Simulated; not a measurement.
GaN (F-43m), stationary points along a deformation path

Computed with DFT r2SCAN, scalar-relativistic, plane waves, PAW. The runs took a 500 eV cutoff, a Γ-centred 12×12×12 mesh and Gaussian smearing (0.05 eV). No spin polarisation. Energies are free energies at this smearing, counted from the undisturbed cell; pressure is positive in compression.

The undisturbed cell (as given, not relaxed at this level; it stands at -1.2 GPa; this zinc-blende form isn't the usual structure):

```
Ga N
1.0
     0.00000    2.25350    2.25350
     2.25350    0.00000    2.25350
     2.25350    2.25350    0.00000
Ga N
1 1
Direct
  0.00000 0.00000 0.00000
  0.75000 0.75000 0.75000
```

At fixed volume and fractional coordinates, lengths along (0.577, 0.577, 0.577) are scaled against those across it; ρ is that ratio over its starting value. V = 11.444 Å³/atom. Δσ is the stress along the axis less the mean stress across it (compression positive).

| ρ | ΔE (meV/atom) | Δσ (GPa) | space group |
| --- | --- | --- | --- |
| 0.500 | 7420.5 | 565.07 | R3m |
| 0.600 | 3495.5 | 344.89 | R3m |
| 0.710 | 1384.1 | 190.78 | R3m |
| 0.850 | 274.8 | 74.92 | R3m |
| 0.930 | 51.6 | 30.58 | R3m |
| 1.000 | 0.0 | 0.00 | F-43m |
| 1.080 | 52.9 | -28.21 | R3m |
| 1.200 | 279.3 | -61.01 | R3m |
| 1.410 | 902.7 | -97.61 | R3m |
| 1.700 | 1829.6 | -104.57 | R3m |
| 2.000 | 2627.7 | -98.51 | R3m |

Question: How does the stress give the slope of the energy, and where is the energy stationary?

Answer: Along the path d ln(length) is 2/3 d ln ρ on the axis and −1/3 d ln ρ across it, so dE/d ln ρ = −(2/3) V Δσ: the energy falls with ρ where Δσ is positive. Δσ vanishes or changes sign at ρ = 1.000 (F-43m), a minimum at 0.0 meV/atom. Pairs of stationary points between two samples would go unseen, and could change a minimum read from distant neighbours into a maximum. At ρ = 1.000 the cell is cubic, where symmetry alone makes the stress isotropic and the slope zero.

Question: Which shear constant sets the curvature at ρ = 1?

Answer: For a cubic crystal E/V = (2/3) C (ln ρ)² with C = C44, so Δσ = −2C ln ρ. The parabola of Δσ against ln ρ through ρ = 0.930, 1 and 1.080 gives C ≈ 197 GPa with the ions clamped, rough because the steps are large. It is the stress–strain coefficient at this cell's pressure of -1.2 GPa, not the zero-pressure constant.

Forces appear on the atoms along this scan, and letting them relax would lower the energy and soften the response. The gap closes along the scan, which can put kinks into the curve.

Cost: 11 runs of about 4.2 core-minutes in all, on Intel Xeon Processor @ 2.50GHz (Skylake/Cascade Lake) (shared hosts).